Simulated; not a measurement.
Space group Fm-3m (No. 225). a = 6.436 Å, b = 6.436 Å, c = 6.436 Å, α = 90.00°, β = 90.00°, γ = 90.00°
```csv
atom,site,symmetry,x,y,z
Sn,8c,-43m,0.2500,0.7500,0.7500
Ir,4a,m-3m,0.0000,0.0000,0.0000
```

Equation of state of this Sn2Ir structure (not necessarily the ground state), with shape and atoms relaxed at each volume where symmetry leaves them free. It has no gap at any of these volumes. Level of theory: DFT PBE, scalar-relativistic, plane waves, PAW.

Settings: cutoff 420 eV, Γ-centred mesh 12×12×12 on the computed 3-atom cell, Gaussian smearing of 0.10 eV; no spin polarisation.

| V (Å³/atom) | E − E(largest V) (meV/atom) | P (GPa) |
| --- | --- | --- |
| 19.551 | 78.46 | 19.64 |
| 20.217 | 10.87 | 13.16 |
| 20.884 | -32.27 | 7.90 |
| 21.550 | -55.75 | 3.57 |
| 22.217 | -62.92 | -0.04 |
| 22.883 | -56.47 | -3.04 |
| 23.550 | -38.61 | -5.55 |
| 24.438 | 0.00 | -8.28 |

**Question.** Fit a third-order Birch–Murnaghan equation to E(V).

**Answer.** V0 = 22.21 Å³/atom, B0 = 110 GPa, B0' = 5.1.

Spin-orbit coupling is left out, which matters for the bands of heavy elements.

Wall times with 3 atoms in the input, where recorded: PBE single point (7 runs), 5.6 to 7.7 s each; PBE cell relaxation, 40 s. They ran on one thread of Arm Neoverse V1. Each time covers all that its run computed. The hosts were shared with other jobs. The program was a development build.
